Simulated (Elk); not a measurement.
## As under changes of volume

One of the cells (21.530 Å³/atom); the others are scaled copies at fixed shape and fractional positions:

```xyz
2
Lattice="1.8808 1.0859 3.5141 -1.8808 1.0859 3.5141 0.0000 -2.1718 3.5141" Properties=species:S:1:pos:R:3 pbc="T T T"
As    0.0000    0.0000    2.3825
As    0.0000    0.0000    8.1597
```

- Program: Elk 11.2.3 (patched build)
- Functional: LDA
- Potentials or basis: APW+lo converged
- rgkmax: 10
- k mesh: 9 × 9 × 9
- Occupations: fermi-dirac, width 0.05 eV
- Spin: no spin polarisation

| volume (Å³/atom) | energy over the lowest point (meV/atom) | largest force (eV/Å) |
| --- | --- | --- |
| 20.239 | 10.88 | 0.707 |
| 20.669 | 2.96 | 0.551 |
| 21.100 | 0.00 | 0.405 |
| 21.530 | 1.51 | 0.269 |
| 21.961 | 7.05 | 0.141 |
| 22.392 | ? | ? |
| 22.822 | 28.67 | 0.093 |

What does the run at 22.392 Å³/atom give?

Energy over the lowest point 16.23 meV/atom; largest force 0.020 eV/Å.

Worked out: A Birch-Murnaghan fit of order 3 (a polynomial in V^(-2/3)) to the other rows has its minimum at 21.16 Å³/atom with B0 = V·E''(V) = 80 GPa and B' = 4.1 at fixed shape and positions, which overstates the stiffness. It gives 16.24 meV/atom at 22.392 Å³/atom, against the run's 16.23.

Energies are extrapolated to zero smearing.

Caveats: some core charge leaks from the spheres.

Time and hardware: 7 timed runs behind this (LDA equation of state; inputs of 2 atoms) took 2.7 to 2.9 min of wall time each (median 2.8 min), on 2 threads of Arm Neoverse V1. Launch command: `OMP_NUM_THREADS=2 elk`. The hosts were shared, so the times are rough.
